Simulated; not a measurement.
Runs of the program on TiW. Symmetry: Cmmm, No. 65, orthorhombic system. The conventional cell has a = 3.187 Å, b = 4.509 Å, c = 4.468 Å, α = 90.00°, β = 90.00°, γ = 90.00°. Around W (site symmetry mmm) lie 4 Ti at 2.74 Å and 4 W at 2.76 Å. Ti (site symmetry mmm) is surrounded by 4 W at 2.74 Å and 4 Ti at 2.76 Å. The cell comes from a database or a generator and needn't be the stable form of this composition.

```csv
task,level,potentials or basis,spin,k mesh,cutoff (eV),basis error allowed,pressure (GPa),V0 of scaled cells (Å³/atom),B0 (GPa)
band structure,PBEsol,"all-electron LAPW, non-relativistic",off,10 × 10 × 6,275,0.001 eV/atom,1.4,-,-
band structure,PBEsol,"all-electron LAPW, scalar-relativistic",off,8 × 8 × 4,281,0.001 eV/atom,-5.4,-,-
band structure,LDA,"all-electron LAPW, scalar-relativistic",off,10 × 10 × 6,281,0.001 eV/atom,-10.5,-,-
band structure,PBEsol,"all-electron LAPW, scalar-relativistic",off,10 × 10 × 6,281,0.001 eV/atom,-5.2,-,-
equation of state,PBEsol,"all-electron LAPW, scalar-relativistic",off,10 × 10 × 6,-,0.0005 eV/atom,-,15.64,209
band structure,PBEsol,"all-electron LAPW, relativistic spinors","SOC, no magnetisation",8 × 8 × 4,282,0.001 eV/atom,(a),-,-
equation of state,LDA,"all-electron LAPW, scalar-relativistic",off,10 × 10 × 6,-,0.001 eV/atom,-,(c),(b)
band structure,PBEsol,"all-electron LAPW, inner shells corrected to Dirac's equation",off,10 × 10 × 6,281,0.001 eV/atom,-5.2,-,-
band structure,PBEsol,all-electron PAW datasets made for the crystal,off,10 × 10 × 6,440,-,-5.2,-,-
```

Alike in all rows: cell as given; smearing fermi-dirac 0.05 eV.

Task: Fill in the values left out.

Result: (a) -5.1; (b) 219; (c) 15.23.

Caveats: the k mesh is thin for a metal, which can move the energy by tens of meV per atom (some runs); the cell was scaled at fixed shape and fractional positions, which overstates the stiffness of a crystal with free parameters, most of all of layers and chains (some runs); relativity is left out, which matters for the heavier elements (some runs).

Not every run made on this cell is shown here.

Wall times with 2 atoms in the input: LDA band structure, 41 s; PBEsol band structure (5 runs), 41 s to 2.3 min each; LDA equation of state, 4.5 min; PBEsol equation of state, 6.4 min; PBEsol band structure with spin-orbit coupling, 7.5 min. They ran on one thread of various Arm Neoverse and Intel Xeon processors. Launch command of the longest: `dft run input.yaml --threads 1 --pin off --max-ram 3072MiB --backend cpu --events-out ev --progress --plain --runs-dir out`. The times give a sense of scale, and aren't a controlled comparison. The hosts were shared with other jobs. The program was a development build.
